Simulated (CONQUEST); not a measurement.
Cu2O (Cuprite):

```xyz
6
Lattice="4.2600 0.0000 0.0000 0.0000 4.2600 0.0000 0.0000 0.0000 4.2600" Properties=species:S:1:pos:R:3 pbc="T T T"
Cu    3.1569    1.0158    1.0686
Cu    1.0081    3.1773    1.0654
Cu    3.2195    3.2143    3.2189
Cu    1.0591    1.0856    3.1725
O     2.1498    2.1641    2.1438
O     4.2586    0.0107    0.0054
```

The cell isn't the ideal one: atoms moved at random, drawn with an rms of 0.05 Å.

Base run:

| Quantity | Value |
| --- | --- |
| Program | CONQUEST 1.3 |
| Functional | PBE |
| Potentials or basis | PseudoDojo NC PBE, DZP, multi-site functions of range 5 bohr, grid cutoff 150 Ha |
| k mesh | 5 × 5 × 5 |
| Occupations | fermi-dirac, width 0.05 eV |
| Spin | no spin polarisation |

Its results: band gap on the k mesh 0.66 eV, direct; pressure 9.3 GPa; largest force 0.712 eV/Å.

Task: The run is repeated on the same cell with these changes: potentials or basis from PseudoDojo NC PBE, DZP, multi-site functions of range 5 bohr, grid cutoff 150 Ha to PseudoDojo NC PBE, DZP, multi-site functions of range 8 bohr, grid cutoff 150 Ha. What comes out?

Result: Band gap on the k mesh 0.58 eV, direct; pressure 6.2 GPa; largest force 0.636 eV/Å.

Caveats: multi-site functions contract the basis, which raises the energy a little and makes forces and stress less exact; the basis of atomic orbitals isn't converged, which shifts pressures, moduli and gaps; an odd mesh through Γ misses points on the zone boundary, where band edges often lie (some runs).

Run times: of two timed runs behind this (PBE single point), the shorter took 2.7 min of wall time and the longer 4.7 min, on one thread of Intel Xeon Platinum 8259CL (Skylake/Cascade Lake). Launch command: `OMP_NUM_THREADS=1 Conquest`. The hosts were shared with other jobs, which can slow a run.
